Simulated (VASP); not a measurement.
## WS2: phonons with PBE+D3(BJ)

The system is WS2, a slab with vacuum.

```
CELL_PARAMETERS angstrom
3.15951 0.00000 0.00000
-1.57976 2.73622 0.00000
0.00000 0.00000 21.12500
ATOMIC_POSITIONS crystal
S 0.33333 0.66667 0.42539
S 0.33333 0.66667 0.57461
W 0.66667 0.33333 0.50000
```

* Program: VASP 6.6.1
* Task: phonons
* Functional: PBE
* Dispersion: D3(BJ)
* Potentials or basis: VASP PAW PBE potentials, release 64 (S, W_sv)
* Cutoff: 600 eV
* k mesh: 12 × 12 × 1
* Occupations: gaussian, width 0.03 eV
* Spin: no spin polarisation
* By perturbation theory: no
* Further INCAR settings: ALGO = Normal; EDIFF = 1e-08; IBRION = 6; POTIM = 0.015; NSW = 1

- Highest phonon frequency at Γ, LO-TO splitting left out: 433 cm⁻¹
- Dispersion energy per atom: -0.310 eV

Phonon frequencies in cm⁻¹ (negative: imaginary):
```
              q point                    frequencies
(0.000, 0.000, 0.000)  0 0 0 291 291 350 350 411 433
```

It took 12 min on 1 thread of Intel(R) Xeon(R) 6975P-C (Granite Rapids) (shared host), peak memory 0.61 GiB.

Spin-orbit coupling is left out, which matters for the levels of W.
